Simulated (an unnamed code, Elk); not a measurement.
## F K-edge absorption of LiF

```
Li F
1.0
     0.00000    2.01400    2.01400
     2.01400    0.00000    2.01400
     2.01400    2.01400    0.00000
Li F
1 1
Direct
  0.00000 0.00000 0.00000
  0.50000 0.50000 0.50000
```

Atoms are numbered in the order listed.

The conventional cell has a = 4.028 Å, b = 4.028 Å, c = 4.028 Å, α = 90.00°, β = 90.00°, γ = 90.00°. Around Li (atom 1) lie 6 F at 2.01 Å. F (atom 2) has 6 Li at 2.01 Å as nearest neighbours.

The cell is COD entry 1010990, as deposited and not checked against the literature; nothing was relaxed.

Computed with DFT, PBE, all-electron APW+lo, Dirac cores, scalar-relativistic bands in Elk 11.2.3 with local patches.

Numerical set-up: a Γ-centred 10×10×10 k mesh, Fermi–Dirac smearing of 0.272 eV, R·Kmax = 8 on the mean sphere radius, lmax = 10, no spin polarisation; the unnamed code's LAPW agrees with Elk's plain run of this crystal within 0.15 eV in the gap (where the two part, Elk's levels and gaps are left out).

The F 1s shell is put among the bands by a local orbital, and Im ε is summed over dipole transitions between independent particles: no core hole and no many-body shifts, Lorentzian width 0.27 eV, then smoothed by a Gaussian of σ = 0.45 eV. The mean is that of the xx, yy and zz components. Energies count from the threshold (the core level to the lowest empty state), 660 eV on the Kohn–Sham scale; measured edges lie higher. Heights depend on the basis. Peak positions grow less certain, by 1 to 2 eV, past some 12 eV over an onset, and fine ripples come from the finite k mesh.

Intensity scaled to 100 at the maximum of the mean:

```
E − threshold (eV)  mean
              -1.4     1
              -0.6     2
               0.2     4
               1.0    10
               1.8    20
               2.6    31
               3.4    38
               4.2    45
               5.0    54
               5.8    78
               6.6   100
               7.4    82
               8.2    45
               9.0    36
               9.8    60
              10.6    83
              11.3    51
              12.1    24
              12.9    15
              13.7    11
              14.5    10
              15.3     7
              16.1     7
              16.9     6
              17.7     6
```

(1) List the distinct peaks of the mean spectrum (prominence of 5 units or more within this range), on the full energy grid.

## Answers

(1) 6.6 eV (100), 10.6 eV (83).

Wall-clock times with 2 atoms in the input: unnamed code, 3.6 s, on one thread (processor not recorded). The unnamed code was a development build.
